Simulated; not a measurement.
# CsCaBr3: single point with PBE

The system is CsCaBr3.

```
CELL_PARAMETERS angstrom
5.70867 0.00000 0.00000
0.00000 5.70867 0.00000
0.00000 0.00000 5.70867
ATOMIC_POSITIONS crystal
Cs 0.00899 0.00244 0.00181
Br 0.50153 0.48691 0.00497
Br 0.00343 0.50689 0.50162
Br 0.50065 0.99605 0.49461
Ca 0.50181 0.50285 0.50040
```

The cell comes from a database or a generator and needn't be the stable form of this composition.

The cell isn't the ideal one: atoms moved at random, drawn with an rms of 0.05 Å.

```json
{"Program": "unnamed code", "Task": "single point", "Functional": "PBE", "Potentials or basis": "built-in PAW", "Cutoff": "420 eV (not typed: the program's choice for these potentials)", "k mesh": "5 × 5 × 5", "Occupations": "fermi-dirac, width 0.05 eV", "Spin": "no spin polarisation"}
```

The pressure is 0.7 GPa and the largest force is 0.171 eV/Å. The band gap on the k mesh is 4.54 eV, indirect (least direct gap 4.73 eV).

Forces on the atoms (eV/Å):
```
Cs  -0.015 -0.007 -0.002
Br   0.010  0.023 -0.147
Br  -0.047 -0.029  0.018
Br   0.012  0.150  0.035
Ca   0.040 -0.136  0.095
```

Levels at points of the mesh, in eV from the valence-band top:
```csv
k point,band 16,band 17,band 18,band 19,band 20,band 21,band 22,band 23,band 24,band 25
"(0.00, 0.00, 0.00)",-0.51,-0.50,-0.19,-0.19,-0.19,4.54,4.79,4.80,4.80,5.75
```

Run time: 11 s on 2 threads of AMD EPYC 7B13 (Zen 3), on a shared host, peak memory 0.6 GiB.

Caveat: odd divisions of the mesh miss points on the zone boundary, where band edges often lie, so the gap on the mesh can be too wide; spin-orbit coupling is left out, which moves the levels of the heavy elements. A k mesh can miss the band edges.
